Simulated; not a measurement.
The cell is CsHgCl₃ (started from an entry of an open crystallographic database); cell and atoms were relaxed with r2SCAN. It is cubic, Pm-3m (No. 221); a = 5.322 Å in the conventional setting, 30.16 Å³ an atom. Cs has 12 Cl at 3.76 Å; Hg has 6 Cl at 2.66 Å; Cl has 2 Hg at 2.66 Å and 4 Cs at 3.76 Å.

```
Cs Hg Cl
1.0
     5.32249    0.00000    0.00000
     0.00000    5.32249    0.00000
     0.00000    0.00000    5.32249
Cs Hg Cl
1 1 3
Cartesian
  0.0000 0.0000 0.0000
  2.6612 2.6612 2.6612
  0.0000 2.6612 2.6612
  2.6612 0.0000 2.6612
  2.6612 2.6612 0.0000
```

4 runs of the program on this cell differ in the functional (and in the settings that go with it). Levels are in eV from each run's valence top; v1 is the last filled band, c1 the first empty one.

Run A, mean stress 0.0 GPa (compression positive):
```tsv
point	v4	v3	v2	v1	c1	c2
Γ	-1.55	-1.30	-1.30	-1.30	-0.12	5.81
X	-1.51	-1.51	-1.45	-1.45	2.99	7.03
M	-1.59	-1.59	-1.01	-0.01	4.52	7.18
R	-0.99	-0.99	0.00	0.00	5.86	5.86
```

Run B, mean stress +0.4 GPa (compression positive):
```tsv
point	v4	v3	v2	v1	c1	c2
Γ	-1.73	-1.41	-1.41	-1.41	0.51	6.32
X	-1.64	-1.64	-1.63	-1.63	3.74	7.60
M	-1.77	-1.77	-1.15	0.00	5.45	7.76
R	-1.14	-1.14	0.00	0.00	6.41	6.41
```

Run C, mean stress +1.3 GPa (compression positive):
```tsv
point	v4	v3	v2	v1	c1	c2
Γ	-1.49	-1.26	-1.26	-1.26	-0.56	5.18
X	-1.46	-1.46	-1.39	-1.39	2.63	6.40
M	-1.53	-1.53	-0.96	-0.01	4.08	6.51
R	-0.95	-0.95	0.00	0.00	5.25	5.25
```

Run D, mean stress -2.7 GPa (compression positive):
```tsv
point	v4	v3	v2	v1	c1	c2
Γ	-1.49	-1.25	-1.25	-1.25	-0.81	4.75
X	-1.45	-1.45	-1.38	-1.38	2.50	6.07
M	-1.53	-1.53	-0.94	-0.01	3.94	6.24
R	-0.92	-0.92	0.00	0.00	4.96	4.96
```

**Question.** Match the runs to LDA, PBE, r2SCAN, HSE06.

**Answer.** A is r2SCAN, B is HSE06, C is PBE, D is LDA. In order of the gap: LDA none (overlap 0.81), PBE none (overlap 0.56), r2SCAN none (overlap 0.12), HSE06 0.51 eV. The stress vanishes for r2SCAN, which relaxed the cell.

The values are computed, spin-unpolarised, and not measurements.

Spin-orbit coupling is left out; in compounds of Pb, Bi, Tl or Hg it can lower a gap by up to about 1 eV, split its edges or invert the bands.

The program warns that its thresholds are loose for a hybrid's stress.

Where bands overlap, v1 and c1 are numbered by the electron count and aren't everywhere filled or empty.

Overlapping bands make a metal at that level, for which these meshes are coarse; small forces, stresses and energy differences are uncertain.

The meshes of the hybrids are coarse, so their gaps aren't converged to the digits shown.

Wall times with 5 atoms in the input: LDA single point, 2.4 s on 2 threads; PBE band structure, 3.9 s on 2 threads; PBE relaxation, 4.8 s on 2 threads; r2SCAN single point, 5.3 s on 2 threads; r2SCAN relaxation, 12 s on 2 threads; HSE06 single point, 63 s on one NVIDIA H100 GPU, with 2 threads. They ran on 2 threads of AMD EPYC 7R13 (Zen 3), plus one NVIDIA H100 GPU for one of the runs. The times give a sense of scale, and aren't a controlled comparison. The hosts were shared with other jobs. The program was a development build.
